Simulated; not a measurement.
Set up this calculation, as the native input.

```yaml
Task: single point
Functional: PBE
Potentials_or_basis: built-in PAW
Cutoff: "420 eV (not typed: the program's choice for these potentials)"
k_mesh: 6 × 6 × 8
Occupations: fermi-dirac, width 0.05 eV
Spin: no spin polarisation
```

Crystal: OsO2.

```
Os O
1.0
     4.50030    0.00000    0.00000
     0.00000    4.50030    0.00000
     0.00000    0.00000    3.18390
Os O
2 4
Direct
  0.50000 0.50000 0.50000
  0.00000 0.00000 0.00000
  0.80810 0.19190 0.50000
  0.69190 0.69190 0.00000
  0.19190 0.80810 0.50000
  0.30810 0.30810 0.00000
```

One way to write it, as run:

input.yaml

```yaml
crystal:
  lattice:
    - [4.5003, 0.0, 0.0]
    - [0.0, 4.5003, 0.0]
    - [0.0, 0.0, 3.1839]
  atoms:
    - { symbol: Os, position: [0.5, 0.5, 0.5] }
    - { symbol: Os, position: [0.0, 0.0, 0.0] }
    - { symbol: O, position: [0.8081, 0.1919, 0.5] }
    - { symbol: O, position: [0.6919, 0.6919, 0.0] }
    - { symbol: O, position: [0.1919, 0.8081, 0.5] }
    - { symbol: O, position: [0.3081, 0.3081, 0.0] }
hamiltonian:
  xc: pbe
  pseudopotentials: { kind: paw }
kpoints:
  mp_grid: { grid: [6, 6, 8] }
scf:
  occupations: { method: fermi_dirac, width: 0.05 }
output:
  forces: true
  stress: true
  eigenvalues: true
```

Potentials or basis: built-in PAW.

Command:

```sh
$ dft run input.yaml --threads 2 --pin off --max-ram 5120MiB --backend cpu --events-out ev --progress --plain --runs-dir out
```

It gave:

The pressure is 3.5 GPa and the largest force is 0.042 eV/Å. The band gap on the k mesh is none (metal or under the smearing width).

Caveat: the pressure holds a Pulay correction of +0.7 GPa for the finite cutoff.

Run time: 3 s on 2 threads of Intel(R) Xeon(R) Platinum 8259CL CPU @ 2.50GHz (Skylake/Cascade Lake), with other jobs on the host, peak memory 0.45 GiB.
